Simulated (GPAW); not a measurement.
Crystal: TePtSe.

```
Pt Te Se
1.0
     3.90767    0.00000    0.00000
    -1.95383    3.38414    0.00000
     0.00000    0.00000    5.34241
Pt Te Se
1 1 1
Direct
  0.33333 0.66667 0.99249
  0.00000 0.00000 0.25261
  0.66667 0.33333 0.75490
```

The cell comes from a database or a generator and needn't be the stable form of this composition.

- Program: GPAW 26.7.0
- Task: relaxation of cell and atoms
- Functional: PBEsol
- Potentials or basis: PAW data sets generated in the run's folder for this functional
- Cutoff: 600 eV
- Basis: pw
- k mesh: 6 × 6 × 4
- Occupations: fermi-dirac, width 0.05 eV
- Spin: no spin polarisation

At the start: pressure -2.8 GPa; volume 23.55 Å³/atom.

**Question.** Where does the relaxation end?

**Answer.** Over 14 steps the energy falls by 22.1 meV/atom and the volume is 21.80 Å³/atom (-7.4 %); space group P3m1 (No. 156, to 0.05 Å).

The path:
| step | energy change (eV) | largest force (eV/Å) | pressure (GPa) | volume (Å³) |
| --- | --- | --- | --- | --- |
| 1 | 0.0000 | 0.0493 | -2.80 | 70.65 |
| 2 | -0.0067 | 0.0343 | -2.18 | 70.23 |
| 3 | -0.0193 | 0.3021 | 0.09 | 68.67 |
| 4 | -0.0224 | 0.3063 | 0.32 | 68.37 |
| 5 | -0.0465 | 0.2273 | 2.20 | 64.97 |
| 6 | -0.0529 | 0.1522 | 1.09 | 65.55 |
| 7 | -0.0579 | 0.1765 | -0.05 | 65.72 |
| 8 | -0.0597 | 0.1763 | -0.29 | 65.74 |
| 9 | -0.0633 | 0.1605 | -0.40 | 65.62 |
| 10 | -0.0647 | 0.1395 | -0.18 | 65.49 |
| 11 | -0.0655 | 0.1235 | 0.09 | 65.38 |
| 12 | -0.0661 | 0.0836 | 0.21 | 65.34 |
| 13 | -0.0664 | 0.0303 | 0.16 | 65.36 |
| 14 | -0.0664 | 0.0073 | 0.05 | 65.40 |

Final structure:
```
CELL_PARAMETERS angstrom
3.90450 0.00000 0.00000
-1.95225 3.38140 0.00000
0.00000 0.00000 4.95371
ATOMIC_POSITIONS crystal
Pt 0.33333 0.66667 0.99153
Te 0.00000 0.00000 0.26852
Se 0.66667 0.33333 0.73995
```

Caveat: the real-space grid changes only in steps as the cell moves.

Timing: the PBEsol cell relaxation behind this (3 atoms in its input) took 7 min of wall time on one thread of Arm Neoverse V1. The host was shared with other jobs, which can slow a run.
